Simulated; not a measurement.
# MnSn2: magnetic order and moments

The task here is to estimate one member of a computed series from the others.

Method: DFT PBE, scalar-relativistic, plane waves, PAW.

1 further run of the same task is left out (set aside as unsound or not needed).

## Starting point

Symmetry: I4/mcm, No. 140, tetragonal system. Conventional cell: a = 6.646 Å, b = 6.646 Å, c = 5.425 Å, α = 90.00°, β = 90.00°, γ = 90.00°. Around Mn (site symmetry 422) lie 2 Mn at 2.71 Å and 8 Sn at 2.84 Å. Sn (site symmetry m2m) has 4 Mn at 2.84 Å and 3 Sn at 2.99 to 3.21 Å as nearest neighbours.

Coordinates:

```xyz
6
Lattice="-3.3230 3.3230 2.7125 3.3230 -3.3230 2.7125 3.3230 3.3230 -2.7125" Properties=species:S:1:pos:R:3 pbc="T T T"
Mn    0.0000    0.0000    4.0687
Mn    0.0000    0.0000    1.3562
Sn    4.3797    1.0567    0.0000
Sn    2.2663    1.0567    2.7125
Sn   -1.0567    2.2663    2.7125
Sn    1.0567    2.2663    0.0000
```

Source of the structure: the Crystallography Open Database. It is taken as it stands there.

## The base run, which the others are set against

Input file input.yaml:

```yaml
crystal:
  lattice:
    - [-3.323, 3.323, 2.7125]
    - [3.323, -3.323, 2.7125]
    - [3.323, 3.323, -2.7125]
  atoms:
    - { symbol: Mn, position: [0.75, 0.75, 0.0], spin: 2.81 }
    - { symbol: Mn, position: [0.25, 0.25, 0.0], spin: 2.81 }
    - { symbol: Sn, position: [0.159, 0.659, 0.818] }
    - { symbol: Sn, position: [0.659, 0.841, 0.5] }
    - { symbol: Sn, position: [0.841, 0.341, 0.182] }
    - { symbol: Sn, position: [0.341, 0.159, 0.5] }
basis:
  ecutwfc: 420
kpoints:
  mp_grid: { grid: [8, 8, 8] }
hamiltonian:
  xc: pbe
scf:
  occupations: { method: gaussian, width: 0.1 }
output:
  forces: true
  stress: true
  eigenvalues: true
  populations: true
magnetization:
  spin_polarized: true
```

It was run beforehand and gave: -5315.7210 eV/atom at zero smearing, pressure -0.49 GPa, largest force 0.452 eV/Å, no gap on the mesh, site moments Mn +2.49 (×2), Sn -0.08 (×4) μB, in 13 SCF cycles and 82 s.

Set-up of the first run:

Input file input.yaml:

```yaml
crystal:
  lattice:
    - [-3.323, 3.323, 2.7125]
    - [3.323, -3.323, 2.7125]
    - [3.323, 3.323, -2.7125]
  atoms:
    - { symbol: Mn, position: [0.75, 0.75, 0.0] }
    - { symbol: Mn, position: [0.25, 0.25, 0.0] }
    - { symbol: Sn, position: [0.159, 0.659, 0.818] }
    - { symbol: Sn, position: [0.659, 0.841, 0.5] }
    - { symbol: Sn, position: [0.841, 0.341, 0.182] }
    - { symbol: Sn, position: [0.341, 0.159, 0.5] }
basis:
  ecutwfc: 420
kpoints:
  mp_grid: { grid: [8, 8, 8] }
hamiltonian:
  xc: pbe
scf:
  occupations: { method: gaussian, width: 0.1 }
  lower_state_search: "off"
output:
  forces: true
  stress: true
  eigenvalues: true
```

Started as:

```bash
$ dft run input.yaml --threads 1 --pin off --max-ram 2560MiB --backend cpu --events-out ev --progress --plain --runs-dir out
```

Among the steps run: Start: no spin polarisation; Magnetic start: ferromagnetic; Magnetic start: large parallel starting moments; Start: antiferromagnetic in the cell, signs +-; Start: small parallel starting moments.

One table of the session follows, with a row left open; its other results are not shown here.

It belongs to the step «The magnetic starts in order of energy». 

| start | energy above the lowest (meV/atom) |
| --- | --- |
| ferromagnetic | 0.00 |
| large parallel starting moments | 0.00 |
| small parallel starting moments | 0.00 |
| antiferromagnetic in the cell, signs +- | ? |
| no spin | 139 |

**Question.** Estimate the row for antiferromagnetic in the cell, signs +-.

**Answer.** energy above the lowest (meV/atom): 33.6. In the column «energy above the lowest (meV/atom)» it lies between small parallel starting moments (0.00) and no spin (139).

Timing: 6 of the runs behind this (PBE single point; inputs of 6 atoms) took 7.4 to 44 s of wall time each (median 30 s), on one thread of AMD EPYC 9R45 (Zen 5). The hosts were shared, so the times are rough. The program was a development build.
